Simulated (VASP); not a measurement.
Crystal: VAu4.

```
Au V
1.0
    -3.24553    3.24553    2.01503
     3.24553   -3.24553    2.01503
     3.24553    3.24553   -2.01503
Au V
4 1
Direct
  0.20474 0.60342 0.80816
  0.79526 0.39658 0.19184
  0.60342 0.79526 0.39867
  0.39658 0.20474 0.60133
  0.00000 0.00000 0.00000
```

The cell is a database's computed one.

Base run:

```yaml
Program: VASP 6.6.1
Functional: PBE
Potentials_or_basis: VASP PAW PBE potentials, release 64 (Au, V_sv)
Cutoff: 520 eV
k_mesh: 6 × 6 × 6
Occupations: fermi-dirac, width 0.05 eV
Spin: collinear spin, ferromagnetic start
Starting_moments: "[0.0, 0.0, 0.0, 0.0, 2.0] μB"
Hubbard_terms: Au d U = 4 eV, V d U = 4 eV
```

Its results: band gap on the k mesh none (metal or under the smearing width); pressure 5.5 GPa; net moment 2.84 μB per cell; site moments Au -0.00; V +2.58 μB; largest force 0.176 eV/Å.

Problem. The run is repeated on the same cell with these changes: hubbard terms from Au d U = 4 eV, V d U = 4 eV to none. What comes out?

Solution. Band gap on the k mesh none (metal or under the smearing width); pressure 1.4 GPa; net moment 1.87 μB per cell; site moments Au -0.01; V +1.78 μB; largest force 0.074 eV/Å.

Caveats: the U is typed as a test and isn't derived for this compound (some runs).

Wall-clock times with 5 atoms in the input: PBE single point, 3.2 min; PBE+U single point, 10 min. They ran on one MPI rank of AMD EPYC 9R45 (Zen 5). Launch command: `mpirun -np 1 vasp_std > vasp.out`. This isn't a like-for-like benchmark. The hosts were shared with other jobs.
